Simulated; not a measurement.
Write the native input for the program that does the following.

* Task: single point
* Functional: PBEsol
* Potentials or basis: built-in PAW
* Cutoff: 420 eV (not typed: the program's choice for these potentials)
* k mesh: 8 × 8 × 8
* Occupations: gaussian, width 0.02 eV
* Spin: no spin polarisation

Crystal: ZnCl2.

```
CELL_PARAMETERS angstrom
1.88700 1.08946 5.92167
-1.88700 1.08946 5.92167
0.00000 -2.17892 5.92167
ATOMIC_POSITIONS crystal
Zn 0.00000 0.00000 0.00000
Cl 0.75000 0.75000 0.75000
Cl 0.25000 0.25000 0.25000
```

These files were run (other wordings do the same):

input.yaml

```yaml
crystal:
  lattice:
    - [1.887, 1.089459958, 5.9216666667]
    - [-1.887, 1.089459958, 5.9216666667]
    - [0.0, -2.1789199159, 5.9216666667]
  atoms:
    - { symbol: Zn, position: [0.0, 0.0, 0.0] }
    - { symbol: Cl, position: [0.75, 0.75, 0.75] }
    - { symbol: Cl, position: [0.25, 0.25, 0.25] }
hamiltonian:
  xc: pbesol
  pseudopotentials: { kind: paw }
kpoints:
  mp_grid: { grid: [8, 8, 8] }
scf:
  occupations: { method: gaussian, width: 0.02 }
output:
  forces: true
  stress: true
  eigenvalues: true
  write_density: true
  write_potential: true
  elf: true
  volumetric_format: npy
```

Potentials or basis: built-in PAW.

The run is started by

```bash
$ dft run input.yaml --threads 2 --pin off --max-ram 5632MiB --backend cpu --events-out ev --progress --plain --runs-dir out
```

It gave:

- Pressure: -8.1 GPa
- Largest force: 1.277 eV/Å
- Band gap on the k mesh: 3.03 eV, indirect (least direct gap 3.10 eV)

Caveat: the cell's inner coordinates are idealised or old, which leaves forces on the atoms; the PAW data sets come from PBE, with cores solved anew for the run's functional, which leaves a small shift of forces and pressure.

It took 3 s on 2 threads of Arm Neoverse V1 (shared host), peak memory 0.37 GiB.
